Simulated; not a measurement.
# GeSe (Fm-3m): further runs

The runs below take GeSe through single point, with PBE.

Everything below comes from runs of the program. Logs are shortened: lines on timing, memory, paths and dates and some standing lists are left out, and cuts for length are marked.

### Step 1. The crystal as given

Symmetry: Fm-3m, No. 225, cubic system. The conventional cell has a = 5.617 Å, b = 5.617 Å, c = 5.617 Å, α = 90.00°, β = 90.00°, γ = 90.00°. Around Se (site symmetry m-3m) lie 6 Ge at 2.81 Å. Around Ge (site symmetry m-3m) lie 6 Se at 2.81 Å.

Measurements of this composition are mostly on another form, of space group No. 62.

### Step 2. Single point, PBE

File input.yaml:

```yaml
crystal:
  lattice:
    - [0.0, 2.8084536552, 2.8084536552]
    - [2.8084536552, 0.0, 2.8084536552]
    - [2.8084536552, 2.8084536552, 0.0]
  atoms:
    - { symbol: Se, position: [0.5, 0.5, 0.5] }
    - { symbol: Ge, position: [0.0, 0.0, 0.0] }
hamiltonian:
  xc: pbe
  pseudopotentials: { kind: paw }
kpoints:
  mp_grid: { grid: [8, 8, 8] }
scf:
  occupations: { method: gaussian, width: 0.02 }
output:
  forces: true
  stress: true
  eigenvalues: true
```

Potentials or basis: built-in PAW.

Launch:

```sh
dft run input.yaml --threads 2 --pin off --max-ram 5632MiB --backend cpu --events-out ev --progress --plain --runs-dir out
```

What it wrote:

```text
Warning: RAYON_NUM_THREADS=2 ignored (pool sized by the plan → 2); use --threads N
Engine: dft, aarch64-unknown-linux-gnu
Pseudopotentials: kind: paw
Pseudopotential: Se, paw, valence charge 16, recommended cutoff 420 eV (normal), Se.paw
Pseudopotential: Ge, paw, valence charge 14, recommended cutoff 420 eV (normal), Ge.paw
Functional definition: PBE
  parameter kappa = 0.804
  parameter beta = 0.06672455060314922
  exchange = pbe_x(kappa = kappa, mu = beta*pi^2/3)
  correlation = pbe_c(beta = beta)
Crystal: 2 atoms, lattice volume = 44.303 Å³
Basis set: ecut = 420 eV, 893 PW (Γ), exchange–correlation on 54×54×54 points (8 copies of the dense FFT grid, shifted against one another)
Bands: 19, of which v1, the nominal top of the filled ones, is band 15 counted from 1 (14 counted from 0)
Symmetry: 48 space group operations
Space group: Fm-3m (ITA 225), of the structure as read, at distance tolerance 3.5e-5 Å
k-points: 29 of 512
Non-local potential: Se, projectors of the file, l = 0: 2, l = 1: 2, l = 2: 3, l = 3: 1
Non-local potential: Ge, projectors of the file, l = 0: 2, l = 1: 2, l = 2: 3, l = 3: 1
PAW form: soft (Blöchl's): semilocal exchange-correlation on the pseudo side does not see the compensation charge
PAW one-centre angular grid: Se, 590 points (default); XC on 64 Gauss nodes
PAW one-centre angular grid: Ge, 590 points (default); XC on 64 Gauss nodes
Initial density: superposition of atomic densities (neutral atoms: chi_scale 0, normalization atom), corrected by the library's trained network
Initial wavefunctions: pseudopotential atomic-orbital guess
Functional: x = pbe(κ = 0.804, μ = 0.2195149727645171), c = pbe(β = 0.06672455060314922)
SCF iter   1: F=—  HF=-9764.486272 eV  |F-HF|=—  |Δ(HF+E_count)|=         —  Δρ=1.83e-3  dr2=2.27e-3  ethr=1.77e-3  ⟨swp⟩=6.0  Hψ=2434  notcnv=0
preconditioner: auto → none  [insulator: Δε(μ)=0.129 eV  Ē_g=10.141 eV  σ=0.020 eV  W_gap=1.00  n_scr=14 (ndim 8)  ℏωp=17.6 eV  f_vac=0.007  D(μ)=0.00/eV (n_scr^D=0)  ε∞_Penn≈4.0]
SCF iter   2: F=—  HF=-9764.485764 eV  |F-HF|=—  |Δ(HF+E_count)|=   5.08e-4  Δρ=8.58e-4  dr2=4.49e-4  ethr=7.58e-6  ⟨swp⟩=2.5  Hψ=1252  notcnv=0
SCF iter   3: F=—  HF=-9764.485725 eV  |F-HF|=—  |Δ(HF+E_count)|=   3.86e-5  Δρ=3.18e-4  dr2=4.60e-5  ethr=1.50e-6  ⟨swp⟩=2.0  Hψ=860  notcnv=0
SCF iter   4: F=—  HF=-9764.485713 eV  |F-HF|=—  |Δ(HF+E_count)|=   1.22e-5  Δρ=8.65e-5  dr2=3.08e-6  ethr=1.53e-7  ⟨swp⟩=2.0  Hψ=844  notcnv=0
iter 5 did not close the SCF: its close was put off for the readings that it lacked (scf_convergence_deferred on its scf_iter line)
SCF iter   5: F=-9764.485713 eV  HF=-9764.485713 eV  |F-HF|=1.38e-7  |Δ(HF+E_count)|=   1.60e-7  Δρ=2.08e-5  dr2=7.78e-8  ethr=1.03e-8  ⟨swp⟩=2.0  Hψ=986  notcnv=0
SCF iter   6: F=-9764.485713 eV  HF=-9764.485713 eV  |F-HF|=1.79e-8  |Δ(HF+E_count)|=   1.65e-7  Δρ=5.97e-6  dr2=7.07e-9  ethr=2.59e-10  ⟨swp⟩=2.0  Hψ=1936  notcnv=0
SCF 1 converged in 6 iterations: F = -9764.485713 eV  dr2 = 7.07e-9
SCF converged after 6 iterations
Free energy (F): -9764.485713 eV
Harris-Foulkes:  -9764.485713 eV  (|F-HF|=1.79e-8)
Internal energy: -9764.485713 eV  (E = F + TS)
E sigma→0 (E₀):  -9764.485713 eV
Fermi energy:    9.781790 eV
--- Per-component energies (eV) ---
  E_band       = -504.167404
  E_kinetic    = 227.436131
  E_local      = -4541.452373  (includes V_loc(G=0)·N_el)
  E_nonlocal   = -182.105460
  E_hartree    = 2118.931319
  E_xc         = -179.637263
  E_vxc        = -162.360901  (∫ρ·V_xc dr)
  E_paw        = -3925.502293  (= ΣΔE_a)
  E_vpaw       = -83.553386  (= ΣTr[D̂ρ^β])
  E_aug_tail   = -0.000200  (compensation charges beyond the density's cutoff)
  E_ewald      = -3282.155575
  E_smearing   = -0.000000  (= −TS)
  E_closure    = 0.000000  (closes the sum)
  Σ components = -9764.485713   (vs F -9764.485713, Δ=0.00e0)
--- Forces (eV/Å), atoms counted from 1 ---
  atom   1  Se     0.00000000     0.00000000     0.00000000
  atom   2  Ge    -0.00000000     0.00000000    -0.00000000
  max |Σ_I F_I| component: 5.26e-30 eV/Å
--- Stress (GPa, compression-positive) ---
        1.439098      -0.000000      -0.000000
        0.000000       1.439098       0.000000
        0.000000      -0.000000       1.439098
  P = ⅓ Tr σ = 1.4391 GPa (14.391 kbar)
--- Band table (eV; the first three rows and the last of 29) ---
  k-point 0: bands = ["-38.3865", "-38.3865", "-38.3848", "-38.3848", "-38.3848", "-15.4742", "-15.4742", "-15.4722", "-15.4722", "-15.4722", "-5.2371", "4.1941", "7.3601", "7.3601", "7.3601", "13.7638", "13.7638", "13.7638", "15.6761"]
  k-point 1: bands = ["-38.3865", "-38.3865", "-38.3848", "-38.3848", "-38.3848", "-15.4746", "-15.4746", "-15.4720", "-15.4716", "-15.4716", "-5.0830", "3.4489", "7.3696", "7.3696", "7.8460", "12.9635", "12.9635", "13.0059", "15.6900"]
  k-point 2: bands = ["-38.3865", "-38.3865", "-38.3848", "-38.3847", "-38.3847", "-15.4757", "-15.4757", "-15.4717", "-15.4699", "-15.4699", "-4.6515", "2.0355", "7.4221", "7.4221", "8.5716", "11.6798", "11.6798", "11.7308", "16.2183"]
  k-point 28: bands = ["-38.3866", "-38.3864", "-38.3847", "-38.3847", "-38.3844", "-15.4813", "-15.4739", "-15.4701", "-15.4701", "-15.4652", "-3.3418", "1.3239", "4.1808", "4.1808", "8.7443", "10.8017", "15.2097", "15.2097", "16.9237"]
```

It took 0.86 s on 2 threads of Arm Neoverse V2, shared host; peak memory 0.31 GiB.

What came out:

| Quantity | Value |
| --- | --- |
| Free energy | -9764.4857 eV |
| Pressure | 1.4 GPa |
| Band gap on the k mesh | 0.14 eV, direct |

### Step 3. Single point, PBE

Changes to input.yaml since step 2:

```diff
@@ -14,3 +14,3 @@
 scf:
-  occupations: { method: gaussian, width: 0.02 }
+  occupations: { method: gaussian, width: 0.021 }
 output:
```

Potentials or basis: built-in PAW.

Launch:

```sh
dft run input.yaml --threads 2 --pin off --max-ram 5632MiB --backend cpu --events-out ev --progress --plain --runs-dir out
```

It took 0.86 s on 2 threads of Arm Neoverse V2, shared host; peak memory 0.31 GiB.

It converged, with:

- Free energy: -9764.4857 eV
- Pressure: 1.4 GPa
- Band gap on the k mesh: 0.14 eV, direct

Levels at points of the mesh, in eV from the valence-band top:
| k point | band 12 | band 13 | band 14 | band 15 | band 16 | band 17 | band 18 | band 19 |
| --- | --- | --- | --- | --- | --- | --- | --- | --- |
| (0.00, 0.00, 0.00) | -5.52 | -2.35 | -2.35 | -2.35 | 4.05 | 4.05 | 4.05 | 5.96 |
| (0.00, 0.00, -0.50) | -9.56 | -2.11 | -2.11 | 0.00 | 0.14 | 0.60 | 0.60 | 9.37 |
| (0.00, -0.50, -0.50) | -7.37 | -6.43 | -4.21 | -4.21 | 2.79 | 5.60 | 5.60 | 6.92 |

A k mesh can miss the band edges.

### Step 4. Single point, PBE

Changes to input.yaml since step 3:

```diff
@@ -14,3 +14,3 @@
 scf:
-  occupations: { method: gaussian, width: 0.021 }
+  occupations: { method: gaussian, width: 0.022 }
 output:
@@ -19 +19,5 @@
   eigenvalues: true
+  write_density: true
+  write_potential: true
+  elf: true
+  volumetric_format: npy
```

Launch:

```sh
dft run input.yaml --threads 2 --pin off --max-ram 5632MiB --backend cpu --events-out ev --progress --plain --runs-dir out
```

It took 1.1 s on 2 threads of Arm Neoverse V2, shared host; peak memory 0.32 GiB.

Results (log left out):

```yaml
Free_energy: -9764.4857 eV
Pressure: 1.4 GPa
Band_gap_on_the_k_mesh: 0.14 eV, direct
```

Levels at points of the mesh, in eV from the valence-band top:
| k point | band 12 | band 13 | band 14 | band 15 | band 16 | band 17 | band 18 | band 19 |
| --- | --- | --- | --- | --- | --- | --- | --- | --- |
| (0.00, 0.00, 0.00) | -5.52 | -2.35 | -2.35 | -2.35 | 4.05 | 4.05 | 4.05 | 5.96 |
| (0.00, 0.00, -0.50) | -9.56 | -2.11 | -2.11 | 0.00 | 0.14 | 0.60 | 0.60 | 9.37 |
| (0.00, -0.50, -0.50) | -7.37 | -6.43 | -4.21 | -4.21 | 2.79 | 5.60 | 5.60 | 6.92 |

### Step 5. Single point, PBE

Changes to input.yaml since step 4:

```diff
@@ -14,3 +14,3 @@
 scf:
-  occupations: { method: gaussian, width: 0.022 }
+  occupations: { method: gaussian, width: 0.023 }
 output:
```

Launch:

```sh
dft run input.yaml --threads 2 --pin off --max-ram 5632MiB --backend cpu --events-out ev --progress --plain --runs-dir out
```

Wall time 1.1 s (2 threads of Arm Neoverse V2, shared host); peak memory 0.32 GiB.

Results (log left out):

```yaml
Free_energy: -9764.4857 eV
Pressure: 1.4 GPa
Band_gap_on_the_k_mesh: 0.14 eV, direct
```

Levels at points of the mesh, in eV from the valence-band top:
```csv
k point,band 11,band 12,band 13,band 14,band 15,band 16,band 17,band 18,band 19
"(0.00, 0.00, 0.00)",-14.95,-5.52,-2.35,-2.35,-2.35,4.05,4.05,4.05,5.96
"(0.00, 0.00, -0.50)",-13.47,-9.56,-2.11,-2.11,0.00,0.14,0.60,0.60,9.37
"(0.00, -0.50, -0.50)",-13.16,-7.37,-6.43,-4.21,-4.21,2.79,5.60,5.60,6.92
```

A k mesh can miss the band edges.

### Step 6. Single point, PBE

Changes to input.yaml since step 5:

```diff
@@ -14,3 +14,3 @@
 scf:
-  occupations: { method: gaussian, width: 0.023 }
+  occupations: { method: gaussian, width: 0.024 }
 output:
@@ -19,5 +19 @@
   eigenvalues: true
-  write_density: true
-  write_potential: true
-  elf: true
-  volumetric_format: npy
```

Potentials or basis: built-in PAW.

Launch:

```sh
dft run input.yaml --threads 2 --pin off --max-ram 5632MiB --backend cpu --events-out ev --progress --plain --runs-dir out
```

Run time: 0.87 s. Hardware: 2 threads of Arm Neoverse V2, shared host; peak memory 0.31 GiB.

It converged, with:

```
Free energy            : -9764.4857 eV
Pressure               : 1.4 GPa
Band gap on the k mesh : 0.14 eV, direct
```

Levels at points of the mesh, in eV from the valence-band top:
```tsv
k point	band 12	band 13	band 14	band 15	band 16	band 17	band 18	band 19
(0.00, 0.00, 0.00)	-5.52	-2.35	-2.35	-2.35	4.05	4.05	4.05	5.96
(0.00, 0.00, -0.50)	-9.56	-2.11	-2.11	0.00	0.14	0.60	0.60	9.37
(0.00, -0.50, -0.50)	-7.37	-6.43	-4.21	-4.21	2.79	5.60	5.60	6.92
```

A k mesh can miss the band edges.

### Step 7. Summary

```csv
smearing,gap on the mesh (eV),pressure (GPa)
gaussian 0.02 eV,0.14,1.4
gaussian 0.021 eV,0.14,1.4
gaussian 0.022 eV,0.14,1.4
gaussian 0.023 eV,0.14,1.4
gaussian 0.024 eV,0.14,1.4
```

Alike in all rows: task single point; level PBE; potentials or basis built-in PAW; no spin polarisation; cell as given; k mesh 8 × 8 × 8; cutoff (eV) 420.

On the cell as given the gap runs from 0.14 eV (PBE) to 0.14 eV (PBE).

Absolute energies hang on the potentials; compare differences alone.
